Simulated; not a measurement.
Crystal: CuNiAu.

```
Au Cu Ni
1.0
     2.74582    0.00000    0.00000
    -1.37291    2.37795    0.00000
     0.00000    0.00000    6.34098
Au Cu Ni
1 1 1
Direct
  0.33333 0.66667 0.99786
  0.00000 0.00000 0.35092
  0.66667 0.33333 0.65122
```

The cell comes from a database or a generator and needn't be the stable form of this composition.

Base run:

```yaml
Program: an electronic-structure code
Functional: PBEsol
Potentials_or_basis: all-electron LAPW, scalar-relativistic
Cutoff: 292 eV (chosen from the basis error)
Basis_error_allowed: 0.002 eV/atom
k_mesh: 11 × 11 × 4
Occupations: fermi-dirac, width 0.05 eV
Spin: collinear spin, ferromagnetic start
Starting_moments: "[0.0, 0.6, 1.0] μB"
```

Its results: pressure -7.2 GPa; net moment 0.00 μB per cell; largest force 0.040 eV/Å.

Problem. The run is repeated on the same cell with these changes: functional from PBEsol to r2SCAN. What comes out?

Solution. Pressure -2.9 GPa; net moment 0.64 μB per cell; site moments Au -0.01; Cu -0.00; Ni +0.72 μB; largest force 0.048 eV/Å.

Caveats: the starting moments weren't kept (some runs).

Wall-clock times with 3 atoms in the input: PBEsol band structure, 21 s; r2SCAN band structure, 36 s. They ran on 4 threads of AMD EPYC 9R45 (Zen 5). The times give a sense of scale, and aren't a controlled comparison. The hosts were shared, so the times are rough. The program was a development build.
